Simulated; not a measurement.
Crystal: MnI2.

```
I Mn
1.0
     4.16000    0.00000    0.00000
    -2.08000    3.60267    0.00000
     0.00000    0.00000    6.82000
I Mn
2 1
Cartesian
  2.0800 1.2009 5.1150
  0.0000 2.4018 1.7050
  0.0000 0.0000 0.0000
```

Base run:

| Property | Result |
| --- | --- |
| Program | unnamed code |
| Functional | r2SCAN |
| Potentials or basis | all-electron LAPW, scalar-relativistic |
| Cutoff | 190 eV (chosen from the basis error) |
| Basis error allowed | 0.002 eV/atom |
| k mesh | 7 × 7 × 4 |
| Occupations | fermi-dirac, width 0.05 eV |
| Spin | collinear spin, ferromagnetic start |
| Starting moments | [0.0, 0.0, 4.0] μB |

Its results: band gap on the k mesh 2.14 eV, indirect (least direct gap 2.29 eV); pressure -0.6 GPa; net moment 5.00 μB per cell; site moments I +0.09; Mn +4.67 μB; largest force 0.361 eV/Å.

Question: The run is repeated on the same cell with these changes: functional from r2SCAN to PBEsol. What comes out?

Answer: Band gap on the k mesh 1.12 eV, indirect (least direct gap 1.26 eV); pressure -2.5 GPa; net moment 5.00 μB per cell; site moments I +0.12; Mn +4.57 μB; largest force 0.532 eV/Å.

r2SCAN gives the wider gap, since meta-GGAs in the generalised Kohn-Sham scheme recover part of the derivative discontinuity.

Caveats: spin-orbit coupling is left out, which moves the levels of the heavy elements; the cell's inner coordinates are idealised or old, which leaves forces on the atoms; this functional lacks dispersion, which binds the layers, so the pressure and a relaxed spacing across them are unreliable (some runs).

Wall-clock times with 3 atoms in the input: PBEsol band structure, 12 s; r2SCAN band structure, 13 s. They ran on 4 threads of Intel Xeon 6975P-C (Granite Rapids). Launch command: `dft run input.yaml --threads 4 --pin off --max-ram 12288MiB --backend cpu --events-out ev --progress --plain --runs-dir out`. This isn't a like-for-like benchmark. The hosts were shared, so the times are rough. The program was a development build.
